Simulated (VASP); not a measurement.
A run of VASP 6.6.1 is set up as follows.

INCAR

```
SYSTEM = TiPbO3
  PREC = Accurate
  ENCUT = 520
  EDIFF = 1E-7
  ISMEAR = 0
  SIGMA = 0.01
  LREAL = .FALSE.
  LASPH = .TRUE.
  NELM = 60
  ALGO = Normal
  ISIF = 2
  LWAVE = .FALSE.
  LCHARG = .FALSE.
  ISPIN = 2
  MAGMOM = 0 1 0 0 0
  LORBIT = 11
  LMAXMIX = 4
  GGA = PE
  IVDW = 4
  NBANDS = 34
```

KPOINTS

```
regular mesh
0
G
  7 7 6
  0 0 0
```

The input POSCAR:

```
TiPbO3
1.0
    3.8795519000      0.0000000000      0.0000000000
    0.0000000000      3.8795519000      0.0000000000
    0.0000000000      0.0000000000      4.2858876200
Pb Ti O
1 1 3
Direct
    0.0000000000      0.0000000000      0.1235879500
    0.5000000000      0.5000000000      0.5825144400
    0.5000000000      0.5000000000      0.9957823200
    0.5000000000      0.0000000000      0.4941576500
    0.0000000000      0.5000000000      0.4941576500
```

Potentials or basis: VASP PAW PBE potentials, release 64 (Pb_d, Ti_sv, O).

The run is started by

```sh
$ cat potpaw_PBE.64/Pb_d/POTCAR potpaw_PBE.64/Ti_sv/POTCAR potpaw_PBE.64/O/POTCAR > POTCAR
$ mpirun -np 1 vasp_std > vasp.out
```

Question: What does it give for the net moment?

Answer: 0.00 μB per cell.

Question: Estimate the dispersion energy per atom.

Answer: -0.206 eV.

Question: What does it give for the largest force?

Answer: 0.122 eV/Å.

Question: Estimate the pressure.

Answer: 0.5 GPa.

Forces on the atoms (eV/Å):
```
Pb   0.000  0.000 -0.122
Ti   0.000  0.000  0.046
O    0.000  0.000 -0.010
O    0.000  0.000  0.043
O    0.000  0.000  0.043
```

Run time: the VASP run behind this (5 atoms in its input) needed 91 s of wall time on one MPI rank of Intel Xeon 6975P-C (Granite Rapids). The host was shared with other jobs, which can slow a run.
